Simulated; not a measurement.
NiS:

```
CELL_PARAMETERS angstrom
3.42500 0.00000 0.00000
-1.71250 2.96614 0.00000
0.00000 0.00000 5.34000
ATOMIC_POSITIONS crystal
Ni 0.00000 0.00000 0.50000
Ni 0.00000 0.00000 0.00000
S 0.66667 0.33333 0.75000
S 0.33333 0.66667 0.25000
```

Base run:

* Program: an electronic-structure code
* Functional: LDA
* Potentials or basis: built-in PAW
* Cutoff: 420 eV (not typed: the program's choice for these potentials)
* k mesh: 9 × 9 × 5
* Occupations: fermi-dirac, width 0.05 eV
* Spin: collinear spin, ferromagnetic start
* Starting moments: [1.0, 1.0, 0.0, 0.0] μB

Its results: band gap on the k mesh none (metal or under the smearing width); pressure -12.5 GPa; net moment 0.00 μB per cell.

Q: The run is repeated on the same cell with these changes: functional from LDA to r2SCAN; cutoff from 420 eV (not typed: the program's choice for these potentials) to 500 eV (not typed: the program's choice for these potentials). What comes out?

A: Band gap on the k mesh 0.71 eV, indirect (least direct gap 0.94 eV); pressure 4.2 GPa; net moment 0.00 μB per cell; site moments Ni +1.16, -1.16; S +0.00 μB.

r2SCAN gives the wider gap, since meta-GGAs in the generalised Kohn-Sham scheme recover part of the derivative discontinuity.

Caveats: the PAW data sets come from PBE, with cores solved anew for the run's functional, which leaves a small shift of forces and pressure; the starting moments weren't kept; the magnetic or orbital state may not be the lowest (some runs); the k mesh misses the band edges, so the gap on the mesh is wider than the one along the path (some runs).

Wall-clock times with 4 atoms in the input: LDA band structure, 25 s on one thread of Intel Xeon at 2.3 GHz; r2SCAN band structure, 2.7 min on 2 threads of Intel Xeon at 2.5 GHz (Skylake/Cascade Lake). Launch command of the longer: `dft run input.yaml --threads 2 --pin off --max-ram 5632MiB --backend cpu --events-out ev --progress --plain --runs-dir out`. The times give a sense of scale, and aren't a controlled comparison. The hosts were shared, so the times are rough. The program was a development build.
